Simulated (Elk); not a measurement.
# Bands of Al2Pt

```
CELL_PARAMETERS angstrom
0.00000 2.94917 2.94917
2.94917 0.00000 2.94917
2.94917 2.94917 0.00000
ATOMIC_POSITIONS crystal
Al 0.25000 0.25000 0.25000
Al 0.75000 0.75000 0.75000
Pt 0.00000 0.00000 0.00000
```

Atom numbers follow the list: Al1, Al2, Pt3.

The cell is the one relaxed in the Materials Project (mp-1502), not relaxed further here; entries there can be hypothetical.

No spin–orbit coupling, which matters for the heavy atoms here.

Computed with DFT, PBE, all-electron APW+lo, Dirac cores, scalar-relativistic bands (Elk 11.2.3 with local patches).

The runs use a Γ-centred 10×10×10 k mesh, Fermi–Dirac smearing of 0.0816 eV, R·Kmax = 8 on the mean sphere radius, lmax = 10, no spin polarisation; Elk's stock basis has no local orbital for empty d or f shells, so empty levels can lie too high; no run of a second program bears this one out, and levels, gaps and moments can depend on Elk's basis and start.

Points in fractions of the reciprocal vectors of this cell: Γ (0, 0, 0), X (0.5, 0, 0.5), U (0.625, 0.25, 0.625), K (0.375, 0.375, 0.75), L (0.5, 0.5, 0.5), W (0.5, 0.25, 0.75). The path joins them by straight lines in the order Γ–X–U–K–Γ–L–W–X; legs that retrace an earlier one aren't tabulated. Energies are in eV from the Fermi level.

**Question.** List the levels at K between -14 and 8 eV.

**Answer.** -6.49, -5.94, -5.60, -4.33, -3.99, -3.67, -3.06, -2.01, -0.61, 3.35, 5.48, 6.88.

**Question.** List the levels at Γ between -14 and 8 eV.

**Answer.** -10.27, -5.09 (×3), -3.73 (×2), 3.01, 3.88 (×3), 5.45 (×3), 6.37 (×3).

**Question.** List the levels at W between -14 and 8 eV.

**Answer.** -6.04 (×2), -5.42, -5.13, -3.80, -3.28, -2.79 (×2), -0.88, 5.26 (×2), 6.27, 6.39.

**Question.** What is the band gap?

**Answer.** none: bands cross the Fermi level, a metal.

The Elk run behind this (3 atoms in its input) took 99 s of wall time on one thread of Intel Xeon 6975P-C (Granite Rapids). Command: `OMP_NUM_THREADS=1 elk`. The host was shared, so the time is rough.
